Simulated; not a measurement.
Here is a calculation.

Contents of input.yaml:

```yaml
crystal:
  lattice:
    - [3.6851279116, 0.0, 0.0]
    - [-1.8425639558, 3.1914143876, 0.0]
    - [0.0, 0.0, 6.6347506049]
  atoms:
    - { symbol: Te, position: [0.6666666667, 0.3333333333, 0.25166794] }
    - { symbol: Se, position: [0.3333333333, 0.6666666667, 0.76961768] }
    - { symbol: Ti, position: [0.0, 0.0, 0.97871539] }
kpoints:
  mp_grid: { grid: [8, 8, 4] }
scf:
  occupations: { method: fermi_dirac, width: 0.05 }
hamiltonian:
  xc: pbesol
  pseudopotentials: { kind: all_electron, lapw: { basis_error: 0.002 } }
output: {}
phonons:
  method: fd
  supercell: [1, 1, 1]
```

Potentials or basis: all-electron LAPW, scalar-relativistic.

Launch:

```bash
$ dft run input.yaml --threads 2 --pin off --max-ram 8192MiB --backend cpu --events-out ev --progress --plain --runs-dir out
```

Problem. Predict the highest phonon frequency at Γ.

Solution. 291 cm⁻¹.

Problem. Estimate the band gap on the k mesh.

Solution. None (metal or under the smearing width).

Problem. Estimate the largest force.

Solution. 0.104 eV/Å.

Forces on the atoms (eV/Å):
```
Te   0.000  0.000 -0.009
Se   0.000  0.000  0.104
Ti   0.000  0.000 -0.095
```

Caveat: a metal's response needs a denser mesh. The run has no spin-orbit coupling, so splittings on Te are missing.

The PBEsol phonon run behind this took 4 min (wall time) on 2 threads of Arm Neoverse V1, with a peak memory of 0.58 GiB. The host was shared, so the time is rough. The program was a development build.
